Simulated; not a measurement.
Runs of the program on NbRu. Symmetry: P4/mmm, No. 123, tetragonal system. The conventional cell has a = 3.000 Å, b = 3.000 Å, c = 3.380 Å, α = 90.00°, β = 90.00°, γ = 90.00°. Around Ru (site symmetry 4/mmm) lie 8 Nb at 2.71 Å and 4 Ru at 3.00 Å. Around Nb (site symmetry 4/mmm) lie 8 Ru at 2.71 Å and 4 Nb at 3.00 Å.

```tsv
task	level	potentials or basis	U	k mesh	cutoff (eV)	smearing	driver	hubbard projectors	conventional	double counting	method	mesh quality	gap on the mesh (eV)	pressure (GPa)	V0 of scaled cells (Å³/atom)	B0 (GPa)
single point	PBEsol+U	JTH PAW	Nb d U = 7 eV, Ru d U = 3 eV	9 × 9 × 8	1800	gaussian 0.05 eV	chain	atomic	yes	fll (the default)	-	not flagged	none	-4.1	-	-
single point	SVWN5	PseudoDojo standard (LDA files)	-	9 × 9 × 8	1197	gaussian 0.1 eV	-	-	-	-	-	not flagged	none	-0.3	-	-
equation of state	HSE06	built-in PAW	-	6 × 6 × 6	420	fermi-dirac 0.05 eV	-	-	-	-	-	not flagged	-	-	15.54	(b)
equation of state	r2SCAN	built-in PAW	-	9 × 9 × 8	500	fermi-dirac 0.05 eV	-	-	-	-	-	not flagged	-	-	(a)	247
equation of state	LDA	built-in PAW	-	9 × 9 × 8	420	fermi-dirac 0.05 eV	-	-	-	-	-	not flagged	-	-	15.19	266
single point	LDA	built-in PAW	-	9 × 9 × 8	420	gaussian 0.02 eV	-	-	-	-	-	not flagged	none	-0.5	-	-
density of states	r2SCAN+D4	built-in PAW	-	9 × 9 × 8	500	fermi-dirac 0.05 eV	-	-	-	-	-	not flagged	none	8.5	-	-
phonons	PBEsol+D4+U	built-in PAW	Nb d U = 4.5 eV, Ru d U = 6.2 eV	3 × 3 × 3	420	fermi-dirac 0.05 eV	chain	all-electron-ortho-atomic	-	fll (the default)	fd	coarse	none	-	-	-
```

Alike in all rows: no spin polarisation; cell as given.

Question: Estimate the missing entries.

Answer: (a) 15.78; (b) 262.

Caveats: some runs use coarse meshes; the PAW data sets come from PBE, with cores solved anew for the run's functional, which leaves a small shift of forces and pressure (some runs); the cell was scaled at fixed shape and fractional positions, which overstates the stiffness of a crystal with free parameters, most of all of layers and chains (some runs); U without spin polarisation on a metal has little footing (some runs); the U is typed as a test and isn't derived for this compound (some runs); pairwise dispersion overbinds metals, which lowers pressure and volume (some runs).

A k mesh can miss the band edges, and the runs leave out spin-orbit coupling on Nb, Ru.

A gap of «none» marks a metal or a gap under the smearing width.

Not every run made on this cell is shown here.

Timing: 8 timed runs behind this took 2.7 s to 1.8 min of wall time each (median 14 s), on 1 to 2 threads of various AMD EPYC, Arm Neoverse and Intel Xeon processors. For example: LDA single point (2 atoms), 2.7 s on one thread; SVWN5 single point (2 atoms), 5.7 s on 2 threads; LDA equation of state (2 atoms), 11 s on 2 threads; r2SCAN equation of state (2 atoms), 28 s on 2 threads; PBEsol+D4+U phonon run, 1.7 min on 2 threads; HSE06 equation of state (2 atoms), 1.8 min on 2 threads. This isn't a like-for-like benchmark. The hosts were shared with other jobs. The program was a development build.
